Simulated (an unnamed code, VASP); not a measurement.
# KTaO3: VASP beside the unnamed code

Wanted: the spread between two codes on one cell, functional and k mesh. The cell is taken from a series of runs on this material, whose earlier steps may have relaxed, scaled, displaced or heated it; both programs get it as it stands.

Calculated with the unnamed code; plane waves, with VASP 6.6.1 beside it; zone-centre phonons at PBE.

## 1. Set-up

It takes space group Pm-3m (No. 221, cubic). The conventional cell has a = 4.028 Å, b = 4.028 Å, c = 4.028 Å, α = 90.00°, β = 90.00°, γ = 90.00°. Ta has 6 O at 2.01 Å nearest. K has 12 O at 2.85 Å nearest. O has 2 Ta at 2.01 Å and 4 K at 2.85 Å nearest. Farther neighbours and most contacts between anions are not listed.

Coordinates:

```xyz
5
Lattice="4.0285 0.0000 0.0000 0.0000 4.0285 0.0000 0.0000 0.0000 4.0285" Properties=species:S:1:pos:R:3 pbc="T T T"
Ta    0.0000    0.0000    0.0000
K     2.0142    2.0142    2.0142
O     0.0000    0.0000    2.0142
O     0.0000    2.0142    0.0000
O     2.0142    0.0000    0.0000
```

## 2. VASP: zone-centre phonons, PBE

Second derivatives magnify differences that forces hide, and they need a tight electronic threshold.

Lines of VASP's logs that name or quote its potential files are left out.

File INCAR:

```
SYSTEM = KTaO3
PREC = Accurate
ENCUT = 520
EDIFF = 1E-08
NELM = 100
ISMEAR = 0
SIGMA = 0.01
LREAL = .FALSE.
ALGO = Normal
GGA = PE
NBANDS = 25
LORBIT = 11
LWAVE = .FALSE.
LCHARG = .FALSE.
KPAR = 2
ISIF = 2
LASPH = .TRUE.
IBRION = 8
LEPSILON = .TRUE.
```

File POSCAR:

```
KTaO3
1.0
    4.0284645437      0.0000000000      0.0000000000
    0.0000000000      4.0284645437      0.0000000000
    0.0000000000      0.0000000000      4.0284645437
Ta K O
1 1 3
Direct
    0.0000000000      0.0000000000      0.0000000000
    0.5000000000      0.5000000000      0.5000000000
    0.0000000000      0.0000000000      0.5000000000
    0.0000000000      0.5000000000      0.0000000000
    0.5000000000      0.0000000000      0.0000000000
```

File KPOINTS:

```
Automatic mesh
0
Gamma
6 6 6
0 0 0
```

PAW data sets: Ta_pv, K_sv and O (PBE family, release 64).

Launch:

```console
$ mpirun -np 2 vasp_std
```

Numbers of over 12 decimals in the logs are rounded to 6 here.

Log:

```text
[banner, memory and clock lines left out]
running    2 mpi-ranks, on    1 nodes
 distrk:  each k-point on    1 cores,    2 groups
 distr:  one band on    1 cores,    1 groups

 POSCAR found type information on POSCAR TaK O
 POSCAR found :  3 types and       5 ions
 LDA part: xc-table for (Slater+PW92), standard interpolation
 POSCAR, INCAR and KPOINTS ok, starting setup
 FFT: planning ... GRIDC
 FFT: planning ... GRID_SOFT
 FFT: planning ... GRID
 WAVECAR not read
 entering main loop
       N       E                     dE             d eps       ncg     rms          rms(c)
DAV:   1     0.326915021281E+03    0.32692E+03   -0.20978E+04  1000   0.151E+03
DAV:   2    -0.306596137023E+02   -0.35757E+03   -0.34947E+03  1176   0.426E+02
DAV:   3    -0.491489589699E+02   -0.18489E+02   -0.18425E+02  1470   0.956E+01
DAV:   4    -0.497487045105E+02   -0.59975E+00   -0.59917E+00  1613   0.111E+01
DAV:   5    -0.497522924639E+02   -0.35880E-02   -0.35871E-02  1349   0.876E-01    0.321E+01
DAV:   6    -0.412654703656E+02    0.84868E+01   -0.40789E+01  1327   0.424E+01    0.124E+01
DAV:   7    -0.411355753721E+02    0.12989E+00   -0.25029E+00  1196   0.963E+00    0.868E+00
DAV:   8    -0.410866405732E+02    0.48935E-01   -0.47201E-01  1302   0.581E+00    0.260E+00
DAV:   9    -0.410683737969E+02    0.18267E-01   -0.39463E-02  1286   0.157E+00    0.416E-01
DAV:  10    -0.410669689443E+02    0.14049E-02   -0.13521E-02  1388   0.747E-01    0.105E-01
DAV:  11    -0.410669866065E+02   -0.17662E-04   -0.95300E-04  1309   0.204E-01    0.306E-02
DAV:  12    -0.410670154043E+02   -0.28798E-04   -0.10487E-04  1299   0.875E-02    0.118E-02
DAV:  13    -0.410670138500E+02    0.15544E-05   -0.12159E-05  1374   0.295E-02    0.457E-03
DAV:  14    -0.410670139832E+02   -0.13322E-06   -0.14008E-06  1323   0.835E-03    0.366E-03
DAV:  15    -0.410670139339E+02    0.49319E-07   -0.11133E-07  1415   0.263E-03    0.560E-04
DAV:  16    -0.410670139106E+02    0.23286E-07   -0.27389E-08  1066   0.113E-03    0.851E-05
DAV:  17    -0.410670139141E+02   -0.34984E-08   -0.11318E-09   842   0.292E-04
   1 F= -.41067014E+02 E0= -.41067014E+02  d E =-.204911E-52
 Linear response reoptimize wavefunctions to high precision
DAV:   1    -0.410670139191E+02   -0.49599E-08   -0.36063E-10   857   0.164E-04
DAV:   2    -0.410670139190E+02    0.19099E-10   -0.77594E-11   705   0.603E-05
 Linear response G [H, r] |phi>, progress :
  Direction:   1
       N       E                     dE             d eps       ncg     rms
RMM:   1    -0.134885109520E+03   -0.13489E+03    0.66775E+02  1644   0.198E+02
RMM:   2    -0.129503055987E+03    0.53821E+01   -0.30141E+01  1678   0.340E+01
RMM:   3    -0.129901321724E+03   -0.39827E+00   -0.35885E+00  1982   0.690E+00
RMM:   4    -0.129979373825E+03   -0.78052E-01   -0.58577E-01  2153   0.225E+00
RMM:   5    -0.130004103549E+03   -0.24730E-01   -0.13653E-01  2232   0.997E-01
RMM:   6    -0.130011427772E+03   -0.73242E-02   -0.40672E-02  2279   0.486E-01
RMM:   7    -0.130013376818E+03   -0.19490E-02   -0.89201E-03  2341   0.259E-01
RMM:   8    -0.130013952481E+03   -0.57566E-03   -0.57170E-03  2395   0.154E-01
RMM:   9    -0.130014155837E+03   -0.20336E-03    0.20952E-03  2403   0.994E-02
RMM:  10    -0.130014180011E+03   -0.24174E-04    0.24922E-04  2338   0.687E-02
RMM:  11    -0.130014226224E+03   -0.46213E-04    0.32644E-04  2226   0.502E-02
RMM:  12    -0.130014250380E+03   -0.24156E-04   -0.66916E-03  2190   0.389E-02
RMM:  13    -0.130014253759E+03   -0.33796E-05   -0.11434E-04  2134   0.320E-02
RMM:  14    -0.130014257244E+03   -0.34843E-05    0.32559E-04  2137   0.277E-02
RMM:  15    -0.130014254186E+03    0.30576E-05    0.46853E-04  2118   0.249E-02
RMM:  16    -0.130014260514E+03   -0.63284E-05    0.78710E-04  2106   0.232E-02
RMM:  17    -0.130014252747E+03    0.77675E-05    0.45949E-04  2093   0.220E-02
RMM:  18    -0.130014249778E+03    0.29688E-05    0.10318E-03  2093   0.213E-02
RMM:  19    -0.130014247645E+03    0.21328E-05    0.15119E-04  2075   0.209E-02
RMM:  20    -0.130014246975E+03    0.67004E-06    0.43454E-04  2072   0.206E-02
 Linear response G [H, r] |phi>, progress :
  Direction:   2
       N       E                     dE             d eps       ncg     rms
RMM:   1    -0.146469385924E+03   -0.14647E+03    0.51717E+02  1639   0.197E+02
RMM:   2    -0.147764241906E+03   -0.12949E+01   -0.31554E+01  1629   0.359E+01
RMM:   3    -0.148207387090E+03   -0.44315E+00   -0.42792E+00  1996   0.779E+00
RMM:   4    -0.148298514124E+03   -0.91127E-01   -0.75293E-01  2189   0.264E+00
RMM:   5    -0.148331035664E+03   -0.32522E-01   -0.17274E-01  2259   0.116E+00
RMM:   6    -0.148340072765E+03   -0.90371E-02   -0.50560E-02  2308   0.556E-01
RMM:   7    -0.148342262775E+03   -0.21900E-02   -0.16539E-02  2378   0.291E-01
RMM:   8    -0.148342920092E+03   -0.65732E-03   -0.84927E-03  2436   0.166E-01
RMM:   9    -0.148343115328E+03   -0.19524E-03    0.23933E-02  2406   0.105E-01
[...]
RMM:   2    -0.838301428473E+00   -0.28766E-01   -0.49686E-02  3684   0.986E-01    0.131E+00
RMM:   3    -0.830107236483E+00    0.81942E-02   -0.27458E-02  3353   0.915E-01    0.749E-01
RMM:   4    -0.857626513112E+00   -0.27519E-01   -0.19432E-02  3488   0.872E-01    0.175E-01
RMM:   5    -0.869686664495E+00   -0.12060E-01   -0.38969E-03  3765   0.275E-01    0.353E-02
[...]
RMM:  10    -0.211626201886E+00   -0.25011E-06   -0.58380E-08  4237   0.607E-04    0.254E-05
RMM:  11    -0.211626215088E+00   -0.13202E-07    0.36056E-07  4619   0.451E-04    0.171E-05
RMM:  12    -0.211626227317E+00   -0.12228E-07   -0.12227E-08  4517   0.366E-04    0.101E-05
RMM:  13    -0.211626217499E+00    0.98176E-08   -0.44089E-08  4594   0.321E-04    0.365E-06
 first order change of Fermi-energy  -0.35468E-01
 force on displaced ion       1 direction 1 :  -0.706  -0.000   0.000
 Born effective charge ion    1 direction 1 :   8.851   0.000   0.000
 Linear response progress:
  Degree of freedom:   2/  4
       N       E                     dE             d eps       ncg     rms          rms(c)
RMM:   1    -0.312471178173E+00   -0.31247E+00    0.18454E-01  3399   0.255E+00
RMM:   2    -0.313549472240E+00   -0.10783E-02   -0.35636E-02  3518   0.643E-01    0.482E-02
RMM:   3    -0.314873490114E+00   -0.13240E-02   -0.67772E-03  3715   0.222E-01    0.257E-02
RMM:   4    -0.315178376360E+00   -0.30489E-03   -0.12230E-03  4035   0.713E-02    0.270E-02
RMM:   5    -0.315218944675E+00   -0.40568E-04   -0.29072E-04  4064   0.322E-02    0.213E-02
RMM:   6    -0.315247771773E+00   -0.28827E-04   -0.47180E-05  3787   0.221E-02    0.121E-02
RMM:   7    -0.315268591137E+00   -0.20819E-04   -0.17117E-05  3903   0.935E-03    0.197E-03
RMM:   8    -0.315276458186E+00   -0.78670E-05    0.10592E-05  4198   0.435E-03    0.582E-04
RMM:   9    -0.315281616843E+00   -0.51587E-05   -0.38612E-06  4170   0.250E-03    0.842E-04
RMM:  10    -0.315280334427E+00    0.12824E-05   -0.11382E-06  4131   0.166E-03    0.374E-04
RMM:  11    -0.315278910003E+00    0.14244E-05    0.21147E-07  4155   0.115E-03    0.113E-04
RMM:  12    -0.315277947209E+00    0.96279E-06   -0.66493E-07  4265   0.888E-04    0.625E-05
RMM:  13    -0.315278407972E+00   -0.46076E-06    0.34863E-07  4224   0.734E-04    0.972E-05
RMM:  14    -0.315277997827E+00    0.41015E-06   -0.79090E-07  4281   0.654E-04    0.154E-05
RMM:  15    -0.315277847956E+00    0.14987E-06   -0.46116E-07  4479   0.590E-04    0.161E-05
RMM:  16    -0.315277980564E+00   -0.13261E-06   -0.36032E-07  4351   0.558E-04    0.240E-05
RMM:  17    -0.315277932892E+00    0.47672E-07   -0.56615E-07  4256   0.537E-04    0.214E-05
RMM:  18    -0.315277948320E+00   -0.15428E-07   -0.59553E-07  3881   0.525E-04    0.313E-05
RMM:  19    -0.315277949186E+00   -0.86602E-09    0.46716E-08  4079   0.518E-04    0.357E-05
 first order change of Fermi-energy   0.12106E-01
 force on displaced ion       2 direction 1 :  -3.832  -0.000   0.000
 Born effective charge ion    2 direction 1 :   1.149   0.000   0.000
 Linear response progress:
  Degree of freedom:   3/  4
       N       E                     dE             d eps       ncg     rms          rms(c)
RMM:   1    -0.371812597915E+00   -0.37181E+00    0.25441E-01  5991   0.264E+00
RMM:   2    -0.367003664762E+00    0.48089E-02   -0.11356E-02  5412   0.423E-01    0.112E-01
RMM:   3    -0.368374082888E+00   -0.13704E-02   -0.20630E-03  5309   0.149E-01    0.556E-02
RMM:   4    -0.369998248858E+00   -0.16242E-02   -0.53043E-04  5251   0.105E-01    0.161E-02
RMM:   5    -0.370083931193E+00   -0.85682E-04   -0.65719E-05  6057   0.296E-02    0.476E-03
RMM:   6    -0.370103409343E+00   -0.19478E-04   -0.10762E-05  6668   0.101E-02    0.248E-03
RMM:   7    -0.370097426558E+00    0.59828E-05   -0.21825E-06  6320   0.528E-03    0.498E-04
RMM:   8    -0.370101423674E+00   -0.39971E-05   -0.12151E-06  6824   0.226E-03    0.305E-04
RMM:   9    -0.370101907889E+00   -0.48421E-06    0.58402E-07  6892   0.133E-03    0.148E-04
RMM:  10    -0.370100923354E+00    0.98453E-06    0.14508E-06  7122   0.908E-04    0.633E-05
RMM:  11    -0.370100734020E+00    0.18933E-06   -0.11532E-06  7300   0.686E-04    0.415E-05
RMM:  12    -0.370100812488E+00   -0.78468E-07   -0.65206E-07  7309   0.576E-04    0.188E-05
RMM:  13    -0.370100856455E+00   -0.43967E-07    0.18055E-07  7467   0.514E-04    0.119E-05
RMM:  14    -0.370100876111E+00   -0.19656E-07   -0.47059E-07  7284   0.475E-04    0.108E-05
RMM:  15    -0.370100898839E+00   -0.22728E-07   -0.15020E-07  7207   0.452E-04    0.441E-06
RMM:  16    -0.370100897415E+00    0.14234E-08   -0.17538E-08  7197   0.437E-04    0.246E-06
 first order change of Fermi-energy   0.94285E-01
 force on displaced ion       3 direction 1 :  -4.824   0.000   0.000
 Born effective charge ion    3 direction 1 :  -1.675   0.000   0.000
 Linear response progress:
  Degree of freedom:   4/  4
       N       E                     dE             d eps       ncg     rms          rms(c)
RMM:   1    -0.379845551239E+00   -0.37985E+00    0.36548E-01  3885   0.283E+00
RMM:   2    -0.375204854645E+00    0.46407E-02   -0.95604E-03  3342   0.470E-01    0.193E-01
RMM:   3    -0.376520776584E+00   -0.13159E-02   -0.28803E-03  3129   0.230E-01    0.107E-01
RMM:   4    -0.378674848571E+00   -0.21541E-02   -0.12447E-03  3290   0.158E-01    0.394E-02
RMM:   5    -0.379088863424E+00   -0.41401E-03   -0.12175E-04  3594   0.515E-02    0.581E-03
RMM:   6    -0.379114397376E+00   -0.25534E-04   -0.24891E-05  3804   0.162E-02    0.344E-03
RMM:   7    -0.379092186467E+00    0.22211E-04   -0.48523E-06  3709   0.780E-03    0.692E-04
RMM:   8    -0.379099590927E+00   -0.74045E-05    0.28537E-06  4108   0.298E-03    0.362E-04
RMM:   9    -0.379101069749E+00   -0.14788E-05    0.27465E-06  4190   0.160E-03    0.200E-04
RMM:  10    -0.379100355259E+00    0.71449E-06    0.24580E-06  4105   0.102E-03    0.462E-05
RMM:  11    -0.379100028615E+00    0.32664E-06   -0.80958E-07  4442   0.680E-04    0.228E-05
RMM:  12    -0.379100048013E+00   -0.19398E-07   -0.14254E-07  4400   0.516E-04    0.152E-05
RMM:  13    -0.379100160937E+00   -0.11292E-06    0.56324E-07  4461   0.428E-04    0.697E-06
RMM:  14    -0.379100135999E+00    0.24938E-07    0.36368E-07  4520   0.375E-04    0.557E-06
RMM:  15    -0.379100136689E+00   -0.69073E-09   -0.24423E-07  4371   0.344E-04    0.221E-06
RMM:  16    -0.379100136788E+00   -0.98664E-10    0.21849E-07  4347   0.326E-04    0.227E-06
RMM:  17    -0.379100139791E+00   -0.30030E-08   -0.11601E-07  4195   0.315E-04    0.119E-06
RMM:  18    -0.379100142044E+00   -0.22533E-08    0.16547E-08  4153   0.308E-04    0.930E-07
 first order change of Fermi-energy  -0.75285E-01
 force on displaced ion       3 direction 3 :  -0.000   0.000  -9.448
 Born effective charge ion    3 direction 3 :   0.000   0.000  -6.675
 Born effective charges drift removed
 Linear response finished
```

(Continued in part 2 of 3.)

[Lines on the potential files, build, host, timing and source positions are cut from VASP's logs without a mark.]

[Logs are printed without paths, hosts, clocks, repeated set-up lines and the standing remarks that a program may print on its own settings, such as how far it seeks lower states.]

[Hosts, paths, dates, database ids (printed as entryN), source tags and the programs' standing remarks are cut or masked in the printed files.]
